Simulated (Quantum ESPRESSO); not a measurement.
The system is PdRh.

```
CELL_PARAMETERS angstrom
1.37921 0.79629 4.49525
-1.37921 0.79629 4.49525
0.00000 -1.59258 4.49525
ATOMIC_POSITIONS crystal
Pd 0.00000 0.00000 0.00000
Rh 0.50000 0.50000 0.50000
```

The cell comes from a database or a generator and needn't be the stable form of this composition.

| Item | Value |
| --- | --- |
| Program | Quantum ESPRESSO 7.5 |
| Task | phonons |
| Functional | PBEsol |
| Potentials or basis | GBRV 1.5 PBEsol |
| Cutoff | 612 eV |
| Density cutoff | 4898 eV |
| k mesh | 11 × 11 × 11 |
| Occupations | methfessel-paxton, width 0.272 eV |
| Spin | no spin polarisation |
| Mixing beta | 0.5 |
| Most SCF iterations | 120 |
| SCF threshold | 4e-10 Ry |

The cell and the atoms were relaxed first, to 14.05 Å³/atom (a = 4.695 Å, b = 4.695 Å, c = 4.695 Å, α = 33.52°, β = 33.52°, γ = 33.52°), and the response was taken there.

Problem. Which optical modes does the crystal have at the zone centre, and which show in infrared and Raman spectra?

Solution. The optical modes are Eu + A2u. Infrared active: Eu + A2u. None is Raman active.

Optical modes at Γ, degenerate ones joined:
```
cm⁻¹  components  symmetry  active in
 133           2        Eu         IR
 248           1       A2u         IR
```

The PBEsol phonon run behind this took 56 min (wall time) on one thread of Arm Neoverse V1. The host was shared, so the time is rough.
